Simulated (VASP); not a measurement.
Write the native input for VASP 6.6.1 that does the following.

```
Task                   : electric field gradients
Functional             : PBE
Potentials or basis    : VASP PAW PBE potentials, release 64 (Ta_pv, N, O)
Cutoff                 : 520 eV
k mesh                 : 6 × 6 × 6
Occupations            : gaussian, width 0.01 eV
Spin                   : no spin polarisation
Dipole correction      : no
Further INCAR settings : ALGO = Fast; EDIFF = 1e-08; NBANDS = 56
```

The structure of TaNO lies in POSCAR:

```
TaNO
1.0
    5.0041880912      0.0000000000      0.0029527761
    0.0000000000      5.0622242865      0.0000000000
   -0.8845736839      0.0000000000      5.1462720013
Ta N O
4 4 4
Direct
    0.2936295841      0.0459138561      0.2161801868
    0.7063704159      0.5459138561      0.2838198132
    0.7063704159      0.9540861439      0.7838198132
    0.2936295841      0.4540861439      0.7161801868
    0.4437267945      0.7559520432      0.4789223689
    0.5562732055      0.2559520432      0.0210776311
    0.5562732055      0.2440479568      0.5210776311
    0.4437267945      0.7440479568      0.9789223689
    0.0621359727      0.3251350675      0.3475294729
    0.9378640273      0.8251350675      0.1524705271
    0.9378640273      0.6748649325      0.6524705271
    0.0621359727      0.1748649325      0.8475294729
```

One way to write it, as run:

INCAR

```
SYSTEM = TaNO
  ALGO = Fast
  EDIFF = 1E-8
  ENCUT = 520
  GGA = PE
  ISIF = 2
  ISMEAR = 0
  LASPH = .True.
  LCHARG = .False.
  LEFG = .True.
  LREAL = .False.
  LWAVE = .False.
  NBANDS = 56
  NELM = 100
  PREC = Accurate
  SIGMA = 0.01
```

KPOINTS

```
k-points
0
Gamma
  6 6 6
  0 0 0
```

Potentials or basis: VASP PAW PBE potentials, release 64 (Ta_pv, N, O).

Command:

```console
$ cat potpaw_PBE.64/Ta_pv/POTCAR potpaw_PBE.64/N/POTCAR potpaw_PBE.64/O/POTCAR > POTCAR
$ mpirun -np 1 vasp_std > vasp.out
```

It gave:

| Quantity | Value |
| --- | --- |
| Pressure | 0.8 GPa |
| Largest force | 0.027 eV/Å |
| Band gap on the k mesh | 1.93 eV, indirect (least direct gap 2.17 eV) |

Caveat: spin-orbit coupling is left out, which moves the levels of the heavy elements.

Run time: 11 min on 1 thread of Intel(R) Xeon(R) Platinum 8488C (Sapphire Rapids) (shared host), peak memory 0.55 GiB.
